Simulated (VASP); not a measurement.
# LiAl3 (Pm-3m) in VASP: further runs, part 2 of 2

VASP 6.6.1. The steps go on from the part before.

### Step 3. Relaxation of cell and atoms, PBE

This run uses another cell than the first one, of 15.95 Å³/atom, 0.978 times its volume.

INCAR reads:

```
PREC     = Accurate       # precision mode
ENCUT    = 600            # plane-wave cutoff, eV
EDIFF    = 1E-6           # SCF threshold, eV
ISMEAR   = 0              # smearing method
SIGMA    = 0.1            # smearing width, eV
LREAL    = F              # projectors in reciprocal space
LASPH    = T              # aspherical terms in the spheres
NELM     = 100            # most SCF steps
ALGO     = Fast           # electronic algorithm
ISIF     = 3              # what is computed and relaxed
LWAVE    = F              # write WAVECAR
LCHARG   = F              # write CHGCAR
GGA      = PE             # functional
IBRION   = 2              # ionic algorithm
NSW      = 100            # ionic steps
EDIFFG   = -0.01          # ionic threshold
```

KPOINTS reads:

```
Automatic mesh
0
Gamma
  12 12 12
```

POSCAR reads:

```
LiAl3
1.0
    3.9958369700      0.0000000000      0.0000000000
    0.0000000000      3.9958369700      0.0000000000
    0.0000000000      0.0000000000      3.9958369700
Li Al
1 3
Direct
    0.0000000000      0.0000000000      0.0000000000
    0.5000000000      0.5000000000      0.0000000000
    0.5000000000      0.0000000000      0.5000000000
    0.0000000000      0.5000000000      0.5000000000
```

Potentials or basis: VASP PAW PBE potentials, release 64 (Li_sv, Al).

Started as:

```bash
cat potpaw_PBE.64/Li_sv/POTCAR potpaw_PBE.64/Al/POTCAR > POTCAR
mpirun -np 1 vasp_std > vasp.out
```

OUTCAR:

```text
PREC = Accurate
   ENCUT = 600
   EDIFF = 1E-6
   ISMEAR = 0
   LREAL = F
   LASPH = T
   NELM = 100
   ISIF = 3
   GGA = PE
   IBRION = 2
   NSW = 100
   EDIFFG = -0.01

 ion  position               nearest neighbor table
   1  0.000  0.000  0.000-   2 2.83   3 2.83   4 2.83   3 2.83   4 2.83   2 2.83   4 2.83   4 2.83
                             2 2.83   3 2.83   3 2.83   2 2.83
   2  0.500  0.500  0.000-   1 2.83   3 2.83   4 2.83   3 2.83   4 2.83   1 2.83   3 2.83   3 2.83
                             1 2.83   4 2.83   4 2.83   1 2.83
   3  0.500  0.000  0.500-   1 2.83   2 2.83   4 2.83   1 2.83   2 2.83   2 2.83   4 2.83   2 2.83
                             1 2.83   4 2.83   1 2.83   4 2.83
   4  0.000  0.500  0.500-   1 2.83   2 2.83   3 2.83   1 2.83   2 2.83   1 2.83   3 2.83   1 2.83
                             2 2.83   3 2.83   2 2.83   3 2.83

  LATTYP: Found a simple cubic cell.
 ALAT       =     3.9958369700

  Lattice vectors:

 A1 = (   3.9958369700,   0.0000000000,   0.0000000000)
 A2 = (   0.0000000000,   3.9958369700,   0.0000000000)
 A3 = (   0.0000000000,   0.0000000000,   3.9958369700)

Analysis of symmetry for initial positions (statically):
=====================================================================
 Subroutine PRICEL returns:
 Original cell was already a primitive cell.

 Routine SETGRP: Setting up the symmetry group for a
 simple cubic supercell.

 Subroutine GETGRP returns: Found 48 space group operations
 (whereof 48 operations were pure point group operations)
 out of a pool of 48 trial point group operations.

The static configuration has the point symmetry O_h .

Analysis of symmetry for dynamics (positions and initial velocities):
=====================================================================
 Subroutine PRICEL returns:
 Original cell was already a primitive cell.

 Routine SETGRP: Setting up the symmetry group for a
 simple cubic supercell.

 Subroutine GETGRP returns: Found 48 space group operations
 (whereof 48 operations were pure point group operations)
 out of a pool of 48 trial point group operations.

The dynamic configuration has the point symmetry O_h .

 Subroutine INISYM returns: Found 48 space group operations
 (whereof 48 operations are pure point group operations),
 and found     1 'primitive' translations

----------------------------------------------------------------------------------------

                                     Primitive cell

  volume of cell :      63.8004

  direct lattice vectors                    reciprocal lattice vectors
     3.995836970  0.000000000  0.000000000     0.250260460  0.000000000  0.000000000
     0.000000000  3.995836970  0.000000000     0.000000000  0.250260460  0.000000000
     0.000000000  0.000000000  3.995836970     0.000000000  0.000000000  0.250260460

  length of vectors
[... 128 lines left out ...]

 number of electron      12.0000010 magnetization

 Free energy of the ion-electron system (eV)
  ---------------------------------------------------
  ext. energy  EPLUGINS =         0.00000000
  ---------------------------------------------------
  free energy    TOTEN  =       -13.53758791 eV

  energy without entropy =      -13.53012228  energy(sigma->0) =      -13.53385510

------------------------ aborting loop because EDIFF is reached ----------------------------------------

  FORCE on cell =-STRESS in cart. coord.  units (eV):
  Direction    XX          YY          ZZ          XY          YZ          ZX
  --------------------------------------------------------------------------------------
  -------------------------------------------------------------------------------------
  Total        0.5695183      0.5695183      0.5695183      0.0000000      0.0000000     -0.0000000
  in kB       14.3019409     14.3019409     14.3019409      0.0000000      0.0000000     -0.0000000
  external PRESSURE =      14.3019409 kB  Pullay stress =       0.0000000 kB

 VOLUME and BASIS-vectors are now :
 -----------------------------------------------------------------------------
  energy-cutoff  :      600.00
  volume of cell :       63.80
      direct lattice vectors                 reciprocal lattice vectors
     3.995836970  0.000000000  0.000000000     0.250260460  0.000000000  0.000000000
     0.000000000  3.995836970  0.000000000     0.000000000  0.250260460  0.000000000
     0.000000000  0.000000000  3.995836970     0.000000000  0.000000000  0.250260460

 POSITION                                       TOTAL-FORCE (eV/Angst)
 -----------------------------------------------------------------------------------
      0.00000      0.00000      0.00000         0.000000      0.000000      0.000000
      1.99792      1.99792      0.00000         0.000000      0.000000      0.000000
      1.99792      0.00000      1.99792         0.000000      0.000000      0.000000
      0.00000      1.99792      1.99792         0.000000      0.000000      0.000000
 -----------------------------------------------------------------------------------
    total drift:                                0.000000     -0.000000     -0.000000

  FREE ENERGIE OF THE ION-ELECTRON SYSTEM (eV)
  ---------------------------------------------------
  free  energy   TOTEN  =       -13.5375879148 eV

  energy  without entropy=      -13.5301222831  energy(sigma->0) =      -13.53385510

--------------------------------------- Ionic step        2  -------------------------------------------

 number of electron      12.0000011 magnetization

 Free energy of the ion-electron system (eV)
  ---------------------------------------------------
  ext. energy  EPLUGINS =         0.00000000
  ---------------------------------------------------
  free energy    TOTEN  =       -13.54357236 eV

  energy without entropy =      -13.53620911  energy(sigma->0) =      -13.53989074

 E-fermi :   6.3691     XC(G=0):  -9.6569

 val. band max:        6.3642342817   @ k =   0.5000   0.1667   0.0000
 cond. band min:       6.3792316768   @ k =   0.2500   0.2500   0.0833
 fundamental gap:      0.0149973951
 Fermi energy:         6.3690587326

 k-point     1 :       0.0000    0.0000    0.0000
  band No.  band energies     occupation
      1     -39.7677      2.00000
      2      -3.5399      2.00000
      3       4.4168      2.00000
      4       4.4168      2.00000
      5       4.4168      2.00000
      6       5.6473      2.00000
      7       5.6473      2.00000
      8       7.6965      0.00000
      9      12.6202      0.00000
     10      12.6246      0.00000
[... 287 lines left out ...]
 k-point    24 :       0.4167    0.3333    0.0000
  band No.  band energies     occupation
      1     -39.7673      2.00000
      2      -1.2745      2.00000
      3       0.5004      2.00000
      4       1.8475      2.00000
      5       3.8078      2.00000
      6       6.7031      0.00000
      7       8.3567      0.00000
      8       8.4894      0.00000
      9       9.6436      0.00000
     10      10.1285      0.00000

 [... further k-points ...]
[... 5 lines left out ...]
  --------------------------------------------------------------------------------------
  -------------------------------------------------------------------------------------
  Total        0.0190311      0.0190311      0.0190311     -0.0000000     -0.0000000      0.0000000
  in kB        0.4682009      0.4682009      0.4682009     -0.0000000     -0.0000000      0.0000000
  external PRESSURE =       0.4682009 kB  Pullay stress =       0.0000000 kB

 VOLUME and BASIS-vectors are now :
 -----------------------------------------------------------------------------
  energy-cutoff  :      600.00
  volume of cell :       65.12
      direct lattice vectors                 reciprocal lattice vectors
     4.023283449 -0.000000000 -0.000000000     0.248553206  0.000000000  0.000000000
     0.000000000  4.023283449 -0.000000000     0.000000000  0.248553206 -0.000000000
     0.000000000  0.000000000  4.023283449     0.000000000  0.000000000  0.248553206

 POSITION                                       TOTAL-FORCE (eV/Angst)
 -----------------------------------------------------------------------------------
      0.00000      0.00000      0.00000         0.000000     -0.000000      0.000000
      2.01164      2.01164     -0.00000         0.000000      0.000000      0.000000
      2.01164      0.00000      2.01164         0.000000     -0.000000      0.000000
      0.00000      2.01164      2.01164         0.000000     -0.000000      0.000000
 -----------------------------------------------------------------------------------
    total drift:                               -0.000000      0.000000     -0.000000

  FREE ENERGIE OF THE ION-ELECTRON SYSTEM (eV)
  ---------------------------------------------------
  free  energy   TOTEN  =       -13.5435723646 eV

  energy  without entropy=      -13.5362091089  energy(sigma->0) =      -13.53989074

 reached required accuracy - stopping structural energy minimisation
```

It took 36 s on 1 thread of Intel Xeon Platinum 8488C (Sapphire Rapids), shared host; peak memory 0.21 GiB.

What came out:

```
Free energy                            : -13.5436 eV
Relaxed volume                         : 16.28 Å³/atom
Relaxed cell                           : a = 4.023 Å, b = 4.023 Å, c = 4.023 Å, α = 90.00°, β = 90.00°, γ = 90.00°
Space group after relaxing (to 0.05 Å) : Pm-3m (No. 221)
Energy gained by relaxing              : 1.5 meV/atom
Ionic steps                            : 2
Pressure after relaxing                : 0.0 GPa
Band gap on the k mesh                 : none (metal or under the smearing width)
```

Step by step:
```
step  energy change (eV)  largest force (eV/Å)  pressure (GPa)  volume (Å³)
   1              0.0000                0.0000            1.43        63.80
   2             -0.0060                0.0000            0.05        65.12
```

Final structure:
```
CELL_PARAMETERS angstrom
4.02328 0.00000 0.00000
0.00000 4.02328 0.00000
0.00000 0.00000 4.02328
ATOMIC_POSITIONS crystal
Li 0.00000 0.00000 0.00000
Al 0.50000 0.50000 0.00000
Al 0.50000 0.00000 0.50000
Al 0.00000 0.50000 0.50000
```

Caveat: the cutoff is under 1.25 times the usual one of these potentials, so pressure, stress and relaxed cells hold a basis-set (Pulay) error.

### Step 4. Single point, PBE

This run uses another cell than the first one, of 15.95 Å³/atom, 0.978 times its volume.

INCAR reads:

```
PREC = Accurate ; ENCUT = 520
EDIFF = 1E-6 ; ISMEAR = 0
SIGMA = 0.1 ; LREAL = False
LASPH = True ; NELM = 80
ALGO = Fast ; ISIF = 2
LWAVE = False ; LCHARG = False
GGA = PE ; NBANDS = 14
```

KPOINTS reads:

```
Automatic mesh
0
Gamma
  4 4 4
```

POSCAR is that of step 3.

Potentials or basis: VASP PAW PBE potentials, release 64 (Li_sv, Al).

Started as:

```bash
cat potpaw_PBE.64/Li_sv/POTCAR potpaw_PBE.64/Al/POTCAR > POTCAR
mpirun -np 1 vasp_std > vasp.out
```

OUTCAR:

```text
PREC = Accurate
   ENCUT = 520
   EDIFF = 1E-6
   ISMEAR = 0
   LREAL = False
   LASPH = True
   NELM = 80
   ISIF = 2
   GGA = PE

 ion  position               nearest neighbor table
   1  0.000  0.000  0.000-   2 2.83   3 2.83   4 2.83   3 2.83   4 2.83   2 2.83   4 2.83   4 2.83
                             2 2.83   3 2.83   3 2.83   2 2.83
   2  0.500  0.500  0.000-   1 2.83   3 2.83   4 2.83   3 2.83   4 2.83   1 2.83   3 2.83   3 2.83
                             1 2.83   4 2.83   4 2.83   1 2.83
   3  0.500  0.000  0.500-   1 2.83   2 2.83   4 2.83   1 2.83   2 2.83   2 2.83   4 2.83   2 2.83
                             1 2.83   4 2.83   1 2.83   4 2.83
   4  0.000  0.500  0.500-   1 2.83   2 2.83   3 2.83   1 2.83   2 2.83   1 2.83   3 2.83   1 2.83
                             2 2.83   3 2.83   2 2.83   3 2.83

  LATTYP: Found a simple cubic cell.
 ALAT       =     3.9958369700

  Lattice vectors:

 A1 = (   3.9958369700,   0.0000000000,   0.0000000000)
 A2 = (   0.0000000000,   3.9958369700,   0.0000000000)
 A3 = (   0.0000000000,   0.0000000000,   3.9958369700)

Analysis of symmetry for initial positions (statically):
=====================================================================
 Subroutine PRICEL returns:
 Original cell was already a primitive cell.

 Routine SETGRP: Setting up the symmetry group for a
 simple cubic supercell.

 Subroutine GETGRP returns: Found 48 space group operations
 (whereof 48 operations were pure point group operations)
 out of a pool of 48 trial point group operations.

The static configuration has the point symmetry O_h .

Analysis of symmetry for dynamics (positions and initial velocities):
=====================================================================
 Subroutine PRICEL returns:
 Original cell was already a primitive cell.

 Routine SETGRP: Setting up the symmetry group for a
 simple cubic supercell.

 Subroutine GETGRP returns: Found 48 space group operations
 (whereof 48 operations were pure point group operations)
 out of a pool of 48 trial point group operations.

[... 125 lines left out ...]
 maximum number of plane-waves:      1747
 NGX is ok and might be reduce to    30
   NGX = 15   NGY = 15   NGZ = 15

 number of electron      11.9999989 magnetization

 Free energy of the ion-electron system (eV)
  ---------------------------------------------------
  ext. energy  EPLUGINS =         0.00000000
  ---------------------------------------------------
  free energy    TOTEN  =       -13.37131075 eV

  energy without entropy =      -13.36780692  energy(sigma->0) =      -13.36955883

 E-fermi :   6.5011     XC(G=0):  -9.7305

 val. band max:        6.4309264326   @ k =   0.2500   0.0000   0.0000
 cond. band min:       6.7718679530   @ k =   0.2500   0.2500   0.2500
 fundamental gap:      0.3409415204
 Fermi energy:         6.5010545436

 k-point     1 :       0.0000    0.0000    0.0000
  band No.  band energies     occupation
      1     -39.5223      2.00000
      2      -3.4897      2.00000
      3       4.5564      2.00000
      4       4.5564      2.00000
      5       4.5564      2.00000
      6       5.8674      2.00000
      7       5.8674      2.00000
      8       7.8186      0.00000
      9      12.9250      0.00000
     10      12.9250      0.00000
     11      12.9250      0.00000
     12      13.1115      0.00000
     13      13.1115      0.00000
     14      13.1115      0.00000
[... 139 lines left out ...]
      1     -39.5214      2.00000
      2       1.9724      2.00000
      3       2.6946      2.00000
      4       2.6946      2.00000
      5       2.6946      2.00000
      6       3.1808      2.00000
      7       3.1808      2.00000
      8       3.1808      2.00000
      9       7.5956      0.00000
     10      18.4688      0.00000
     11      18.4698      0.00000
     12      18.5950      0.00000
     13      18.5972      0.00000
     14      18.6229      0.00000

------------------------ aborting loop because EDIFF is reached ----------------------------------------

  FORCE on cell =-STRESS in cart. coord.  units (eV):
  Direction    XX          YY          ZZ          XY          YZ          ZX
  --------------------------------------------------------------------------------------
  -------------------------------------------------------------------------------------
  Total        0.6184561      0.6184561      0.6184561      0.0000000     -0.0000000      0.0000000
  in kB       15.5308851     15.5308851     15.5308851      0.0000000     -0.0000000      0.0000000
  external PRESSURE =      15.5308851 kB  Pullay stress =       0.0000000 kB

 VOLUME and BASIS-vectors are now :
 -----------------------------------------------------------------------------
  energy-cutoff  :      520.00
  volume of cell :       63.80
      direct lattice vectors                 reciprocal lattice vectors
     3.995836970  0.000000000  0.000000000     0.250260460  0.000000000  0.000000000
     0.000000000  3.995836970  0.000000000     0.000000000  0.250260460  0.000000000
     0.000000000  0.000000000  3.995836970     0.000000000  0.000000000  0.250260460

 POSITION                                       TOTAL-FORCE (eV/Angst)
 -----------------------------------------------------------------------------------
      0.00000      0.00000      0.00000         0.000000      0.000000      0.000000
      1.99792      1.99792      0.00000         0.000000      0.000000      0.000000
      1.99792      0.00000      1.99792         0.000000      0.000000      0.000000
      0.00000      1.99792      1.99792         0.000000      0.000000      0.000000
 -----------------------------------------------------------------------------------
    total drift:                               -0.000000     -0.000000      0.000000

  FREE ENERGIE OF THE ION-ELECTRON SYSTEM (eV)
  ---------------------------------------------------
  free  energy   TOTEN  =       -13.3713107454 eV

  energy  without entropy=      -13.3678069157  energy(sigma->0) =      -13.36955883
```

Wall time 7.9 s (1 thread of Intel Xeon Platinum 8488C (Sapphire Rapids), shared host); peak memory 0.15 GiB.

Results:

```yaml
Free_energy: -13.3713 eV
Band_gap_on_the_k_mesh: none (metal or under the smearing width)
```

Caveat: the k mesh is coarse (spacing up to 0.39 Å⁻¹), so the values aren't converged; the cutoff is under 1.25 times the usual one of these potentials, so pressure, stress and relaxed cells hold a basis-set (Pulay) error.

### Step 5. Overview

| task | cell | k mesh | cutoff (eV) | mesh quality | gap on the mesh (eV) |
| --- | --- | --- | --- | --- | --- |
| single point | Pm-3m, 16.31 Å³/atom | 12 × 12 × 12 | 520 | not flagged | none |
| relaxation of cell and atoms | relaxed | 12 × 12 × 12 | 600 | not flagged | none |
| single point | Pm-3m, 15.95 Å³/atom | 4 × 4 × 4 | 520 | coarse | none |

Alike in all rows: level PBE; potentials or basis VASP PAW PBE potentials, release 64 (Li_sv, Al); no spin polarisation; smearing gaussian 0.1 eV.

Caveats: some runs use coarse meshes; the cutoff is under 1.25 times the usual one of these potentials, so pressure, stress and relaxed cells hold a basis-set (Pulay) error.

Absolute energies hang on the potentials; compare differences alone.
